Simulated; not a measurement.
## Random displacements in AlGaAs₂

All numbers below come from DFT PBEsol, scalar-relativistic, plane waves, PAW. Settings: plane waves to 420 eV, k-mesh 12×12×12 (Γ-centred), Gaussian smearing 0.05 eV. No spin polarisation. Energies are free energies at this smearing, counted from the undisturbed cell; pressure is positive in compression.

Zero of the scan (as given, not relaxed at this level, and it needn't be the usual structure):

```
CELL_PARAMETERS angstrom
2.00566 1.15797 6.54588
-2.00566 1.15797 6.54588
0.00000 -2.31594 6.54588
ATOMIC_POSITIONS crystal
Al 0.99976 0.99976 0.99976
Ga 0.50013 0.50013 0.50013
As 0.12484 0.12484 0.12484
As 0.62527 0.62527 0.62527
```

The atoms are displaced (Å, in the unstrained cell):

```tsv
atom	ux	uy	uz
Al1	0.324	-0.058	-0.111
Ga2	-0.182	0.076	0.126
As3	-0.100	-0.114	0.182
As4	-0.043	0.096	-0.197
```

Strain (Voigt, engineering shear): (0.0072, 0.0168, 0.0035, -0.0136, 0.0121, -0.0164).

Q: What are the energy change, the stress and the forces?

A: ΔE = 362.8 meV/atom; stress (xx, yy, zz, yz, xz, xy; compression positive) (1.72, -0.55, 9.69, -1.03, 0.58, 2.58) GPa; gap on the mesh 0.49 eV.
| atom | Fx (eV/Å) | Fy | Fz |
| --- | --- | --- | --- |
| Al1 | -2.17 | 0.10 | 1.68 |
| Ga2 | 0.47 | -1.25 | -3.35 |
| As3 | -0.40 | 1.36 | -1.90 |
| As4 | 2.11 | -0.21 | 3.57 |

Cost: 1 run of about 3 core-minutes, on Arm Neoverse V2 (shared hosts).